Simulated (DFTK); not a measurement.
# SnS (Fm-3m) in DFTK: notebook

The runs below take SnS through single point, with PBE.

Everything below comes from runs of DFTK 0.8.2. Logs are shortened: lines on timing, memory, paths and dates and some standing lists are left out, and cuts for length are marked.

### Step 1. Starting point

It takes space group Fm-3m (No. 225, cubic). Conventional cell: a = 5.800 Å, b = 5.800 Å, c = 5.800 Å, α = 90.00°, β = 90.00°, γ = 90.00°. Sn (site symmetry m-3m) is surrounded by 6 S at 2.90 Å. S (site symmetry m-3m) has 6 Sn at 2.90 Å as nearest neighbours.

Measurements of this composition are mostly on another form, of space group No. 62.

### Step 2. Single point, PBE

Input file run.jl:

```julia
using DFTK
using PseudoPotentialData
using Unitful, UnitfulAtomic
using LinearAlgebra, Printf
include("save.jl")
disable_threading()

# lattice vectors are the columns
lattice = austrip(1u"Å") * [           0.0            2.9            2.9;
                      2.9            0.0            2.9;
                      2.9            2.9            0.0]
symbols   = [:Sn, :S]
positions = [[0.5, 0.5, 0.5],
             [0.0, 0.0, 0.0]]
pseudopotentials = PseudoFamily("dojo.nc.sr.pbe.v0_4_1.standard.upf")
elements = Dict(s => ElementPsp(s, pseudopotentials) for s in unique(symbols))
atoms    = [elements[s] for s in symbols]

build_model(lattice, positions; symmetries=true) =
    model_DFT(lattice, atoms, positions;
              functionals=PBE(),
              temperature=austrip(0.05u"eV"),
              smearing=Smearing.FermiDirac(),
              symmetries)
Ecut  = 36.0  # hartree
kgrid = [8, 8, 8]
tol   = 1e-6
to_GPa = ustrip(uconvert(u"GPa", 1u"hartree/bohr^3"))

model = build_model(lattice, positions)
basis = PlaneWaveBasis(model; Ecut, kgrid)
display(basis)
scfres = self_consistent_field(basis;
                               tol,
                               nbandsalg=AdaptiveBands(model; n_bands_converge=15))
display(scfres.energies)
@printf "Fermi level: %.6f eV\n" ustrip(auconvert(u"eV", something(scfres.εF, NaN)))
forces = compute_forces_cart(scfres)
println("Forces (eV/Å)")
for (s, f) in zip(symbols, forces)
    @printf "%-3s %12.6f %12.6f %12.6f\n" s ustrip.(auconvert.(u"eV/Å", f))...
end
stress = compute_stresses_cart(scfres)
println("Stress (GPa)")
display(round.(stress * to_GPa; digits=4))
println("Levels at the first k-point (eV): ", round.(ustrip.(auconvert.(u"eV", scfres.eigenvalues[1][1:scfres.n_bands_converge])); digits=4))
save_scf!(scfres; forces, stress)
```

Potentials or basis: dojo.nc.sr.pbe.v0_4_1.standard.upf (PBE).

The run is started by

```
$ julia --threads=1 run.jl  # save.jl only writes the numbers to a file and isn't shown; printed stress counts tension as positive; times include loading and compiling
```

The log of the run:

```text
PlaneWaveBasis discretization:

    Ecut                 : 36.0 Ha
    fft_size             : (45, 45, 45), 91125 total points
    kgrid                : MonkhorstPack([8, 8, 8])
    num.   red. kpoints  : 512
    num. irred. kpoints  : 29

    Discretized Model(gga_x_pbe+gga_c_pbe, 3D):
        lattice (in Bohr)    : [0         , 5.48021   , 5.48021   ]
                               [5.48021   , 0         , 5.48021   ]
                               [5.48021   , 5.48021   , 0         ]
        unit cell volume     : 329.17 Bohr³

        atoms                : SSn
        pseudopot. family    : PseudoFamily("dojo.nc.sr.pbe.v0_4_1.standard.upf")

        num. electrons       : 20
        spin polarization    : none
        temperature          : 0.0018375 Ha
        smearing             : DFTK.Smearing.FermiDirac()

        terms                : Kinetic()
                               AtomicLocal()
                               AtomicNonlocal()
                               Ewald(nothing)
                               PspCorrection()
                               Hartree()
                               Xc(gga_x_pbe, gga_c_pbe)
                               Entropy()
n     Energy            log10(ΔE)   log10(Δρ)   Diag   Δtime
---   ---------------   ---------   ---------   ----   ------
  1   -89.84958057868                   -1.03    5.2    12.6s
  2   -89.87257149908       -1.64       -1.59    1.7    6.04s
  3   -89.87436569342       -2.75       -2.03    3.0    7.43s
  4   -89.87440005498       -4.46       -2.73    1.5    5.96s
  5   -89.87440364740       -5.44       -3.20    2.8    7.63s
  6   -89.87440408197       -6.36       -4.11    1.7    5.94s
  7   -89.87440410254       -7.69       -4.69    3.1    8.08s
  8   -89.87440410270       -9.80       -5.51    2.2    7.13s
  9   -89.87440410273      -10.60       -5.65    3.2    9.67s
 10   -89.87440410273      -11.67       -6.18    2.0    7.36s
Energy breakdown (in Ha):
    Kinetic             50.8464625
    AtomicLocal         -60.1134159
    AtomicNonlocal      -20.8671392
    Ewald               -56.8757443
    PspCorrection       2.5317710
    Hartree             19.8049472
    Xc                  -25.2012835
    Entropy             -0.0000019

    total               -89.874404102729
Fermi level: 5.682260 eV
Forces (eV/Å)
Sn      0.000000     0.000000     0.000000
S      -0.000000     0.000000     0.000000
Stress (GPa)
3×3 StaticArraysCore.SMatrix{3, 3, Float64, 9} with indices SOneTo(3)×SOneTo(3):
 -1.342   0.0     0.0
  0.0    -1.342   0.0
  0.0    -0.0    -1.342
Levels at the first k-point (eV): [-16.256, -16.256, -16.256, -16.2448, -16.2448, -8.6214, 0.57, 2.8042, 2.8042, 2.8042, 10.2186, 10.2186, 10.2186, 11.3333, 11.3333]
```

It took 3.2 min on 1 thread of Intel Xeon Platinum 8259CL at 2.50GHz (Skylake/Cascade Lake), shared host; peak memory 1.7 GiB.

Results:

* Free energy: -2445.6071 eV
* Pressure: 1.3 GPa
* Band gap on the k mesh: 0.62 eV, direct

Caveat: spin-orbit coupling is left out, which moves the levels of the heavy elements.

### Step 3. Single point, PBE

Edit run.jl of step 2 so:

```diff
@@ -14,4 +14,4 @@
              [0.0, 0.0, 0.0]]
-pseudopotentials = PseudoFamily("dojo.nc.sr.pbe.v0_4_1.standard.upf")
-elements = Dict(s => ElementPsp(s, pseudopotentials) for s in unique(symbols))
+pseudopotentials = Dict(:S => "S.upf", :Sn => "Sn.upf")
+elements = Dict(s => ElementPsp(s, pseudopotentials; rcut=10.0) for s in unique(symbols))
 atoms    = [elements[s] for s in symbols]
@@ -24,3 +24,3 @@
               symmetries)
-Ecut  = 36.0  # hartree
+Ecut  = 45.0  # hartree
 kgrid = [8, 8, 8]
```

Potentials or basis: SG15 1.2 (PBE).

The run is started by

```
$ julia --threads=1 run.jl  # save.jl only writes the numbers to a file and isn't shown; printed stress counts tension as positive; times include loading and compiling
```

Run time: 3.8 min. Hardware: 1 thread of Intel Xeon Platinum 8259CL at 2.50GHz (Skylake/Cascade Lake), shared host; peak memory 1.7 GiB.

The run converged. Its results:

```yaml
Free_energy: -1920.5808 eV
Pressure: 1.4 GPa
Band_gap_on_the_k_mesh: 0.63 eV, direct
```

Levels at points of the mesh, in eV from the valence-band top:
```csv
k point,band 6,band 7,band 8,band 9,band 10,band 11,band 12,band 13,band 14,band 15
"(0.00, 0.00, 0.00)",-14.04,-4.84,-2.61,-2.61,-2.61,4.80,4.80,4.80,5.95,5.95
"(-0.50, 0.00, 0.00)",-12.93,-8.28,-2.40,-2.40,0.00,0.63,1.44,1.44,8.31,10.16
"(-0.50, -0.50, 0.00)",-12.59,-5.88,-5.87,-4.00,-4.00,3.02,5.44,5.44,5.51,10.27
```

Caveat: spin-orbit coupling is left out, which moves the levels of the heavy elements. A k mesh can miss the band edges.

### Step 4. Single point, PBE

run.jl is that of step 3.

Potentials or basis: SPMS 1.0 (PBE).

The run is started by

```
$ julia --threads=1 run.jl  # save.jl only writes the numbers to a file and isn't shown; printed stress counts tension as positive; times include loading and compiling
```

Wall time 4.5 min (1 thread of Intel Xeon Platinum 8259CL at 2.50GHz (Skylake/Cascade Lake), shared host); peak memory 1.8 GiB.

It converged, with:

```
Free energy            : -2220.7015 eV
Pressure               : 1.4 GPa
Band gap on the k mesh : 0.62 eV, direct
```

Levels at points of the mesh, in eV from the valence-band top:
| k point | band 8 | band 9 | band 10 | band 11 | band 12 | band 13 |
| --- | --- | --- | --- | --- | --- | --- |
| (0.00, 0.00, 0.00) | -2.61 | -2.61 | -2.61 | 4.81 | 4.81 | 4.81 |
| (-0.50, 0.00, 0.00) | -2.39 | -2.39 | 0.00 | 0.62 | 1.43 | 1.43 |
| (-0.50, -0.50, 0.00) | -5.86 | -3.99 | -3.99 | 3.02 | 5.44 | 5.44 |

Caveat: spin-orbit coupling is left out, which moves the levels of the heavy elements. A k mesh can miss the band edges.

### Step 5. For comparison

An earlier run on the cell as given: functional PBE; potentials or basis dojo.nc.sr.pbe.v0_4_1.standard.upf (PBE); cutoff 980 eV; k mesh 8 × 8 × 8; occupations fermi-dirac, width 0.05 eV; no spin polarisation.

- Pressure: 1.3 GPa
- Band gap on the k mesh: 0.62 eV, direct

### Step 6. Overview

```tsv
potentials or basis	cutoff (eV)	gap on the mesh (eV)	pressure (GPa)
dojo.nc.sr.pbe.v0_4_1.standard.upf (PBE)	980	0.62	1.3
SG15 1.2 (PBE)	1225	0.63	1.4
SPMS 1.0 (PBE)	1225	0.62	1.4
```

Alike in all rows: task single point; level PBE; no spin polarisation; cell as given; k mesh 8 × 8 × 8; smearing fermi-dirac 0.05 eV.

Caveats: spin-orbit coupling is left out, which moves the levels of the heavy elements.

Absolute energies hang on the potentials; compare differences alone.
